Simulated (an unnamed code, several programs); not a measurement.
A 6-atom cell of CsO2H3 (Amm2) from a materials database, relaxed with r2SCAN in the unnamed code (plane waves, PAW): the symmetry is Amm2 (No. 38, orthorhombic); conventional cell a = 4.242 Å, b = 4.455 Å, c = 8.125 Å, 12.80 Å³ an atom. Cs has 12 H at 3.10–3.23 Å and 12 O at 3.24–3.56 Å; H has 1 O at 0.97 Å and 4 Cs at 3.14 Å; H has 1 O at 1.02 Å and 4 Cs at 3.10–3.23 Å; O has 1 H at 0.97 Å and 6 Cs at 3.24–3.48 Å; O has 2 H at 1.02 Å and 6 Cs at 3.30–3.56 Å. The cell was then scaled with its shape and fractional coordinates held, which makes it stiffer than a relaxed compression. The values are computed, spin-unpolarised, and not measurements.

```csv
V (Å³/atom),E (meV/atom)
12.028,9.26
12.412,2.21
12.796,0.00
13.563,7.55
```

Task: Pass a cubic E = c₀ + c₁u + c₂u² + c₃u³, with u = V − 12.700 Å³, through these points.

Result: c₀ = 0.13, c₁ = -2.793, c₂ = 14.802, c₃ = -1.8628 (meV and Å³).

Task: Where is the minimum, and what bulk modulus follows?

Result: dE/du = 0 at u = +0.096, so V₀ = 12.80 Å³. B = V₀ d²E/dV² = 12.80 × (2c₂ + 6c₃u) = 12.80 × 28.531 = 365 meV/Å³, and 1 meV/Å³ is 0.16022 GPa: 58 GPa. A third-order Birch-Murnaghan fit to all five points gives 12.80 Å³ and 58 GPa.

Task: Predict the energy and the pressure at the withheld volume, 13.179 Å³.

Result: With u = +0.479: E ≈ 1.98 meV and P = −dE/dV ≈ -1.62 GPa. The run gives 1.97 meV and, from its stress, -1.61 GPa.

Time and hardware: 5 of the runs behind this (r2SCAN single point; inputs of 6 atoms) took 5.2 to 7 s of wall time each (median 5.4 s), on 2 threads of Intel Xeon Platinum 8488C (Sapphire Rapids). Launch command: `dft run input.yaml --threads 2 --pin off --max-ram 3686MiB --backend cpu --events-out ev --progress --plain --runs-dir out`. The hosts were shared with other jobs. The unnamed code was a development build.
